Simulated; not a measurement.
Crystal: EuFe2As2.

```
Eu As Fe
1.0
    -1.95310    1.95310    6.06235
     1.95310   -1.95310    6.06235
     1.95310    1.95310   -6.06235
Eu As Fe
1 2 2
Direct
  0.00000 0.00000 0.00000
  0.63750 0.63750 0.00000
  0.36250 0.36250 0.00000
  0.75000 0.25000 0.50000
  0.25000 0.75000 0.50000
```

```yaml
Program: an electronic-structure code
Task: relaxation of cell and atoms
Functional: LDA
Potentials_or_basis: built-in PAW
Cutoff: "420 eV (not typed: the program's choice for these potentials)"
k_mesh: 10 × 10 × 10
Occupations: fermi-dirac, width 0.05 eV
Spin: collinear spin, ferromagnetic start
Starting_moments: "[7.0, 0.0, 0.0, 3.0, 3.0] μB"
```

At the start: volume 18.50 Å³/atom.

Q: How do energy, volume and symmetry change on relaxing?

A: It ends after 11 steps and the volume is 15.53 Å³/atom (-16.0 %); space group I4/mmm (No. 139, to 0.05 Å); moment 6.81 μB per cell.

The path:
```tsv
step	energy change (eV)	largest force (eV/Å)	volume (Å³)
1	0.0000	1.3572	92.50
2	-0.5929	1.0091	81.88
3	-0.7333	0.0297	78.59
4	-0.8149	0.3206	78.01
5	-0.8386	0.1903	76.84
6	-0.8492	0.1644	77.58
7	-0.8509	0.0011	77.75
8	-0.8509	0.0003	77.70
9	-0.8464	0.0008	77.70
10	-0.8464	0.0004	77.66
11	-0.8464	0.0004	77.66
```

Final structure:
```
Eu As Fe
1.0
    -1.94754    1.94754    5.11851
     1.94754   -1.94754    5.11851
     1.94754    1.94754   -5.11851
Eu As Fe
1 2 2
Direct
  0.00000 0.00000 0.00000
  0.63758 0.63758 0.00000
  0.36242 0.36242 0.00000
  0.75000 0.25000 0.50000
  0.25000 0.75000 0.50000
```

Caveat: the volume moved by over 15 %; the plane-wave basis is chosen anew once the cell has moved, so the energies of steps on either side of that aren't comparable; the volume moved by -16 % from the deposited cell, more than functionals usually miss; without U or exact exchange the f levels are misplaced, which can shift volumes; only a ferromagnetic start was run, and an antiferromagnetic order may lie lower in energy; the PAW data sets come from PBE, with cores solved anew for the run's functional, which leaves a small shift of forces and pressure.

The LDA cell relaxation behind this (5 atoms in its input) took 2.6 min of wall time on 2 threads of AMD EPYC 9R45 (Zen 5), with a peak memory of 1.4 GiB. The command was `dft run input.yaml --threads 2 --pin off --max-ram 5632MiB --backend cpu --events-out ev --progress --plain --runs-dir out`. The host was shared, so the time is rough. The program was a development build.
